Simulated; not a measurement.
# Relativity in HfOs

```
Hf Os
1.0
     3.24347    0.00000    0.00000
     0.00000    3.24347    0.00000
     0.00000    0.00000    3.24347
Hf Os
1 1
Cartesian
  0.0000 0.0000 0.0000
  1.6217 1.6217 1.6217
```

Atom numbers follow the list: Hf1, Os2.

The cell is the one relaxed in the Materials Project (mp-11452), not relaxed further here; entries there can be hypothetical.

One fixed cell is solved with PBE by frozen-core PAW under different relativistic treatments. Pressure is positive in compression.

Sampling and basis: a Γ-centred 10×10×10 k mesh, Fermi–Dirac smearing of 0.08 eV, cutoff 420 eV, no spin polarisation.

```tsv
setting	P (GPa)	lowest level at Γ above −25 eV, from the valence-band top or, without a gap, the Fermi level (eV)
scalar-relativistic	3.35	-11.75
with spin–orbit coupling	3.44	-12.52
```

Cost: of two timed runs behind this (inputs of 2 atoms), the shorter needed 17 s of wall time and the longer 37 s, on one thread (processor not recorded). The program was a development build.
